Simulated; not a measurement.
Ir: the effect of functional

The system is Ir.

```
Ir
1.0
     0.00000    1.95317    1.95317
     1.95317    0.00000    1.95317
     1.95317    1.95317    0.00000
Ir
1
Cartesian
  0.0000 0.0000 0.0000
```

The cell isn't the ideal one: volume scaled by 1.06.

Alike in all runs:

| Item | Value |
| --- | --- |
| Program | unnamed code |
| Task | single point |
| Potentials or basis | all-electron LAPW, scalar-relativistic |
| Cutoff | 271 eV (chosen from the basis error) |
| Basis error allowed | 0.001 eV/atom |
| k mesh | 12 × 12 × 12 |
| Occupations | fermi-dirac, width 0.05 eV |
| Spin | no spin polarisation |

Problem. One run gave: pressure -20.0 GPa. Which functional did it use?
A. r2SCAN
B. PBEsol
C. LDA

Solution. B.

```tsv
functional	pressure (GPa)
LDA	-25.3
PBEsol	-20.0
r2SCAN	-16.3
```

Wall-clock times: PBEsol single point, 15 s; LDA single point, 17 s; r2SCAN single point, 20 s. They ran on one thread of Arm Neoverse N1. Each time covers all that its run computed. The hosts were shared, so the times are rough. The program was a development build.
